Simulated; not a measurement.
**Energy landscape near a CaAlSiH structure**

Method: DFT PBE, scalar-relativistic, plane waves, PAW.

Settings: cutoff 420 eV, Γ-centred mesh 12×12×8 on the computed 4-atom cell, Gaussian smearing of 0.05 eV; no spin polarisation.

Reference cell:

```
Ca Al Si H
1.0
     4.14328    0.00000    0.00000
    -2.07164    3.58819    0.00000
     0.00000    0.00000    4.69823
Ca Al Si H
1 1 1 1
Direct
  0.00000 0.00000 0.99992
  0.66667 0.33333 0.45711
  0.33333 0.66667 0.56589
  0.66667 0.33333 0.08377
```

Each variant moves atoms of this cell by the vectors given, if any (Å), and then applies a symmetric strain (tensor components, Cartesian axes). The reference cell isn't relaxed at this level. Energies are per atom at zero smearing, counted from the lowest variant. Pressure is positive in compression.

1. strain (xx yy zz yz xz xy, %) 0.92 0.92 -2.08 0.00 0.00 0.00; moves: Ca1 (0.000, 0.000, 0.018); Al2 (0.000, 0.000, 0.036); Si3 (0.000, 0.000, -0.044); H4 (0.000, 0.000, -0.009)
2. strain (xx yy zz yz xz xy, %) 0.74 1.74 -0.79 -0.14 -0.92 2.00; moves: Ca1 (0.116, -0.312, -0.090); Al2 (-0.108, 0.018, 0.143); Si3 (0.022, 0.289, 0.052); H4 (-0.030, 0.005, -0.104)
3. strain (xx yy zz yz xz xy, %) 1.91 3.35 5.28 -3.00 1.54 1.30; moves: Ca1 (0.054, -0.104, -0.147); Al2 (-0.050, -0.094, 0.128); Si3 (0.055, 0.107, -0.009); H4 (-0.060, 0.091, 0.028)
4. no strain; moves: Al2 (0.057, -0.054, 0.128)

| result | ΔE (meV/atom) | P (GPa) | largest force (eV/Å) | gap on mesh (eV) |
| --- | --- | --- | --- | --- |
| A | 17.6 | -0.06 | 1.10 | 0.12 |
| B | 127.7 | -3.14 | 2.09 | 0 |
| C | 0.0 | -0.56 | 0.12 | 0.29 |
| D | 220.7 | 3.07 | 3.58 | 0.07 |

Problem. Which variant gave which result?

Solution. A is 4, B is 3, C is 1, D is 2.

Timing: 4 timed runs behind this (PBE single point; inputs of 4 atoms) took 12 to 57 s of wall time each, on one thread (processor not recorded). The program was a development build.
